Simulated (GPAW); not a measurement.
Runs of GPAW 26.7.0 on Ti3Pt. It takes space group Pm-3n (No. 223, cubic). The conventional cell has a = 5.030 Å, b = 5.030 Å, c = 5.030 Å, α = 90.00°, β = 90.00°, γ = 90.00°. Around Pt (site symmetry m-3) lie 12 Ti at 2.81 Å. Ti (site symmetry -4m2) is surrounded by 2 Ti at 2.51 to 2.52 Å and 4 Pt at 2.81 Å. 

```csv
level,gap on the mesh (eV),pressure (GPa),relaxed volume (Å³/atom)
PBEsol+D3(BJ)+ATM,none,0.0,(b)
PBEsol,none,0.1,15.45
PBEsol+D4,none,0.0,(a)
PBEsol+D3,none,-0.1,14.81
PBEsol+D3(BJ),none,-0.1,14.84
```

Alike in all rows: task relaxation of cell and atoms; potentials or basis PAW data sets generated in the run's folder for this functional, pw; no spin polarisation; cell relaxed; k mesh 5 × 5 × 5; cutoff (eV) 600; smearing fermi-dirac 0.05 eV.

**Question.** Fill in the values left out.

**Answer.** (a) 15.29; (b) 14.99.

Caveats: the real-space grid changes only in steps as the cell moves; pairwise dispersion overbinds metals, which lowers pressure and volume (some runs).

A k mesh can miss the band edges, and the runs leave out spin-orbit coupling on Pt.

A gap of «none» marks a metal or a gap under the smearing width.

Cost: 5 timed runs behind this (inputs of 8 atoms) needed 4.8 to 6.3 min of wall time each (median 5.9 min), on one thread of Arm Neoverse V2. Of these: PBEsol cell relaxation, 4.8 min; PBEsol+D3 cell relaxation, 6.3 min. This isn't a like-for-like benchmark. The hosts were shared with other jobs, which can slow a run.
